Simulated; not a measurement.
## Calculated ¹⁷⁶Lu nuclear quadrupole resonance for LuVO4

Cell: an entry of the Crystallography Open Database (COD) (listed for 1173 K), taken as it stands.

Space group I4_1/amd:1 (No. 141); a = 7.0454, c = 6.2951 Å.

```csv
site,Wyckoff,site symmetry,x,y,z
Lu,4a,-4m2,0.0000,0.5000,0.2500
V,4b,-4m2,0.0000,0.0000,0.5000
O,16h,.m.,0.0000,0.1879,0.3338
```

One atom of each set is listed; the run and its k-mesh use a cell of 12 atoms with edges of 5.89, 5.89, 5.89 Å.

Computed with an electronic-structure code: DFT, PBE, plane waves and PAW, scalar-relativistic, 420 eV cutoff, Γ-centred 5×5×5 k-points, Fermi–Dirac smearing 0.02 eV.

¹⁷⁶Lu: I = 7, Q = 4970 mb (year-2017 value). Static lattice, zero field.

Question: The simulated lines lie at 15.5, 46.5, 77.5, 108.5, 139.5, 170.5, 201.5 MHz. What are |C_Q|, η and |V_zz| at Lu?

Answer: The lines follow from diagonalising the quadrupole Hamiltonian. Here |C_Q| = 1880 MHz, η = 0.00 and |V_zz| = 15.65 × 10²¹ V/m². The calculation gives V_zz positive; the lines don't show the sign. The site has 8 O at 2.26–2.48 Å.

An axis of threefold or higher order runs through Lu, so V_zz lies along it and η is zero.

The largest force is 1.4 eV/Å, so the atoms aren't at the calculated equilibrium and relaxing them would move these values. Without spin–orbit coupling the gradients at and beside Lu can be off by some per cent, at some sites by more.

The run took 28 s of wall time (28 s of CPU time) and 0.57 GiB at its peak, on 1 thread of Arm Neoverse V1 (aarch64; 8 cores open to the job, memory cap 2.5 GiB, no GPU), a shared host with a load of 0.5 a core.
